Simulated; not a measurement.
Density of states of BW$_{2}$ (I4/mcm, a = 5.580 Å, b = 5.580 Å, c = 4.790 Å, α = 90.00°, β = 90.00°, γ = 90.00°), in states per eV and primitive cell, averaged over bins of 0.3 eV. Theory: DFT PBE, scalar-relativistic, plane waves, PAW.

Settings: cutoff 420 eV, Γ-centred mesh 10×10×10 on the computed 6-atom cell, Gaussian smearing of 0.10 eV; no spin polarisation.

The cell is relaxed at this level. The states (both spins) are summed by tetrahedra on a 15×15×15 mesh at the self-consistent density. Energies are bin centres; the table starts no lower than −8 eV and ends at 6 eV, or lower where the solved bands end.

It is a metal at this level.

```
E − E_F (eV) total W 5d B 2p W 6s B 2s
       -7.90   1.10  0.48  0.24  0.14  0.21
       -7.60   0.83  0.33  0.21  0.13  0.13
       -7.30   1.02  0.33  0.28  0.24  0.12
       -7.00   1.91  0.68  0.59  0.44  0.10
       -6.70   2.56  1.11  0.71  0.53  0.11
       -6.40   2.15  1.06  0.56  0.34  0.12
       -6.10   2.36  1.18  0.67  0.34  0.11
       -5.80   2.36  1.25  0.66  0.29  0.09
       -5.50   3.11  1.84  0.78  0.32  0.09
       -5.20   2.63  1.67  0.61  0.24  0.06
       -4.90   3.15  2.06  0.82  0.17  0.05
       -4.60   2.70  1.76  0.66  0.15  0.08
       -4.30   3.26  2.12  0.78  0.20  0.09
       -4.00   4.55  3.22  0.96  0.19  0.09
       -3.70   8.55  6.74  1.26  0.21  0.14
       -3.40   8.73  6.24  1.81  0.26  0.18
       -3.10   7.17  5.09  1.50  0.25  0.11
       -2.80   5.28  3.94  0.86  0.25  0.07
       -2.50   4.02  3.16  0.48  0.20  0.05
       -2.20   2.86  2.29  0.30  0.14  0.02
       -1.90   2.42  2.00  0.21  0.11  0.02
       -1.60   2.74  2.35  0.16  0.10  0.02
       -1.30   3.44  2.98  0.18  0.13  0.02
       -1.00   2.37  2.03  0.11  0.13  0.02
       -0.70   1.51  1.27  0.09  0.08  0.00
       -0.40   2.78  2.39  0.16  0.11  0.01
       -0.10   3.48  3.07  0.18  0.10  0.01
        0.20   3.47  3.10  0.18  0.08  0.01
        0.50   3.21  2.85  0.20  0.06  0.01
        0.80   2.90  2.59  0.18  0.05  0.02
        1.10   2.97  2.62  0.21  0.05  0.02
        1.40   3.20  2.77  0.27  0.05  0.02
        1.70   3.54  3.08  0.29  0.05  0.02
        2.00   3.78  3.33  0.28  0.05  0.03
        2.30   4.89  4.35  0.33  0.06  0.03
        2.60   4.68  4.03  0.41  0.07  0.03
        2.90   3.49  3.02  0.30  0.04  0.03
        3.20   3.99  3.55  0.25  0.03  0.06
        3.50   4.42  3.83  0.26  0.03  0.20
        3.80   3.75  2.91  0.35  0.03  0.37
        4.10   3.79  2.78  0.52  0.08  0.32
        4.40   4.75  3.44  0.81  0.12  0.23
        4.70   4.22  2.58  0.86  0.14  0.48
        5.00   3.95  2.29  0.86  0.13  0.50
        5.30   2.90  1.55  0.77  0.12  0.29
        5.60   2.49  1.24  0.74  0.12  0.23
```

The columns after the total are the main Löwdin projections on the occupied valence shells of the potentials; 2 others are left out. The rest of the total lies in those, in shells that are empty in the free atom, which aren't projected, and between the atoms.

Spin-orbit coupling is left out, which matters for the bands of heavy elements.

Timing: 3 timed runs behind this took 0.82 to 52 s of wall time each, on 1 to 8 threads of Arm Neoverse V2 (where recorded). For example: PBE single point, 52 s on 2 threads. Launch command of the longest: `dft run input.yaml --threads 2 --pin off --max-ram 5120MiB --backend cpu --events-out ev --progress --plain --runs-dir out`. Some hosts were shared with other jobs. The program was a development build.
